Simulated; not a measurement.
## How the functional moves the response of TiO₂ (P4_2/mnm) (PBEsol, r²SCAN and LDA)

```yaml
crystal:
  lattice:
    - [4.59119, 0.00000, 0.00000]
    - [0.00000, 4.59119, 0.00000]
    - [0.00000, 0.00000, 2.93903]
  atoms:
    - { symbol: Ti, position: [0.00000, 0.00000, 0.00000] }
    - { symbol: Ti, position: [0.50000, 0.50000, 0.50000] }
    - { symbol: O, position: [0.30444, 0.30444, 0.00000] }
    - { symbol: O, position: [0.19556, 0.80444, 0.50000] }
    - { symbol: O, position: [0.69556, 0.69556, 0.00000] }
    - { symbol: O, position: [0.80444, 0.19556, 0.50000] }
```

This cell (10.33 Å³ an atom) was relaxed by PAW under PBEsol, and each functional gets its own cell relaxed so. Quantity: harmonic phonons by finite displacements (no LO-TO term; negative means unstable), on a 1×1×1 q mesh.

Runs: (1) PBEsol, all-electron LAPW, scalar-relativistic; k mesh 4×4×6, fixed occupations, basis error target 1 meV/atom. (2) r²SCAN, all-electron LAPW, scalar-relativistic; k mesh 4×4×6, fixed occupations, basis error target 1 meV/atom. (3) LDA, all-electron LAPW, scalar-relativistic; k mesh 4×4×6, fixed occupations, basis error target 0.5 meV/atom.

Under PBEsol: highest mode = 795 cm⁻¹, lowest optical at Γ = 40.5 cm⁻¹.

Q: Which way does r²SCAN move the volume, and by how much?

A: a = 4.597, c = 2.954 Å, 10.40 Å³ an atom: 0.7 % larger.

Q: What does r²SCAN give for these quantities?

A: 

```json
{"quantity": "highest mode", "PBEsol": "795 cm⁻¹", "r²SCAN": "811 cm⁻¹", "change": "+2 %"}
{"quantity": "lowest optical at Γ", "PBEsol": "40.5 cm⁻¹", "r²SCAN": "71.2 cm⁻¹", "change": "+75 %"}
```

Q: Which way does LDA move the volume, and by how much?

A: a = 4.548, c = 2.917 Å, 10.06 Å³ an atom: 2.6 % smaller.

Q: What does LDA give for these quantities?

A: 

```json
{"quantity": "highest mode", "PBEsol": "795 cm⁻¹", "LDA": "819 cm⁻¹", "change": "+3 %"}
{"quantity": "lowest optical at Γ", "PBEsol": "40.5 cm⁻¹", "LDA": "97.8 cm⁻¹", "change": "+141 %"}
```

Known limits: zone-boundary modes aren't tested.

Wall time of the runs, where recorded: r2SCAN phonon run, 2.8 min on 2 threads of Intel Xeon Platinum 8488C (Sapphire Rapids); LDA phonon run, 3.8 min on 2 threads of Arm Neoverse V2; PBEsol phonon run, 9.5 min on 2 threads of AMD EPYC 7571. Launch command: `dft run input.yaml --threads 2 --pin off --max-ram 6144MiB --backend cpu --events-out ev --progress --plain --runs-dir out`. Each time covers all that its run computed. The hosts were shared with other jobs. The program was a development build.
